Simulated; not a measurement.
A (001) slab of VP (P6_3/mmc (No. 194)), 8 planes, outer planes V (top) and P (bottom), with 8 atoms (V4P4) in a surface cell of A = 8.524 Å², as cut from the bulk:

```xyz
8
Lattice="3.1374 0.0000 0.0000 -1.5687 2.7170 0.0000 0.0000 0.0000 25.9622" Properties=species:S:1:pos:R:3 pbc="T T T"
P     0.0000    1.8114    7.5000
V     0.0000    0.0000    9.0660
P     1.5687    0.9057   10.6320
V     0.0000    0.0000   12.1981
P     0.0000    1.8114   13.7641
V     0.0000    0.0000   15.3301
P     1.5687    0.9057   16.8961
V     0.0000    0.0000   18.4622
```

All numbers below come from an electronic-structure code, DFT PBE, scalar-relativistic, plane waves, PAW. Settings: cutoff 420 eV, Γ-centred mesh 12×12×1 on the computed 8-atom cell, Gaussian smearing of 0.10 eV; no spin polarisation. A dipole correction removes the field between periodic images along c.

Against the same 8 atoms in the bulk, the slab as cut lies 3.464 eV higher and the relaxed slab 3.366 eV higher.

(1) Work out the surface energy before and after relaxation.

(2) What is the ideal work of this cut, per area?

Results:

(1) The slab has two faces, so γ = (E_slab − N·E_bulk)/(2A), the mean of both. As cut: 3.464/(2 × 8.524) = 0.2032 eV/Å², and 1 eV/Å² = 16.02 J/m², so γ = 3.26 J/m². Relaxed: 3.366/(2 × 8.524) = 0.1974 eV/Å² = 3.16 J/m². Relaxation recovers 3 % of the cost of cutting.

(2) Griffith's ideal work is 2γ: 6.51 J/m² if the new faces stay rigid, 6.33 J/m² if they relax. One thickness was run, 8 planes, so γ can still shift with it.

Wall time of the runs, where recorded: PBE single point (2 runs, 4 to 8 atoms), 4.1 to 16 s each; PBE cell relaxation (4 atoms), 30 s; PBE relaxation (8 atoms), 70 s. They ran on one thread (processor not recorded). This isn't a like-for-like benchmark. The program was a development build.
